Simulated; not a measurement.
**Os: stiffness from a series of strains**

```xyz
1
Lattice="0.0000 1.9450 1.9450 1.9450 0.0000 1.9450 1.9450 1.9450 0.0000" Properties=species:S:1:pos:R:3 pbc="T T T"
Os    0.0000    0.0000    0.0000
```

Conventional cell: a = 3.890 Å, b = 3.890 Å, c = 3.890 Å, α = 90.00°, β = 90.00°, γ = 90.00°. Os (atom 1) has 12 Os at 2.75 Å as nearest neighbours.

The cell comes from COD entry 1534943, which wasn't checked; take it as a given geometry.

No spin–orbit coupling, which matters for the heavy atoms here.

Theory: DFT, PBE, all-electron LAPW, scalar-relativistic.

Settings: a Γ-centred 14×14×14 k mesh, Fermi–Dirac smearing of 0.05 eV, basis error target 0.5 meV/atom, no spin polarisation.

The strain is applied along the Cartesian axes of the cell as listed (the other components stay zero). Fractional coordinates are held (clamped ions).

σ is the change of stress from the unstrained cell, whose pressure is -9.40 GPa (positive in compression); in σ tension is positive, so slopes are stress–strain coefficients at that pressure. In a metal the k mesh adds noise.

Only quantities that a quadratic follows smoothly over the whole series are listed; rougher ones are left out.

```tsv
εxx = εyy	σzz (GPa)	σxx (GPa)
-0.0300	-17.58	-27.95
-0.0200	-11.31	-17.47
-0.0100	-5.44	-8.20
0.0000	0.00	0.00
0.0200	8.98	13.92
0.0300	12.56	19.81
```

(1) Fit the series and read off the stiffness at zero strain.

(2) One run, at εxx = εyy = 0.0100, is withheld. Predict its row.

## Answers

(1) Least-squares fits y = p0 + p1 x + p2 x² to the rows give σzz (GPa): p1 = 504, p2 = -2700; σxx (GPa): p1 = 792, p2 = -4600. So 2 C12 = 504 GPa and C11 + C12 = 792 GPa.

(2) The fits give 4.70, 7.54; the run gave 4.83, 7.33.

Time and hardware: 7 timed runs behind this needed 19 to 34 s of wall time each (median 24 s), on one thread of Arm Neoverse V2 or Intel Xeon Platinum 8488C (Sapphire Rapids), where recorded. Launch command of the longest: `dft run input.yaml --threads 1 --pin off --max-ram 3072MiB --backend cpu --events-out ev --progress --plain --runs-dir out`. Some hosts were shared with other jobs. The program was a development build.
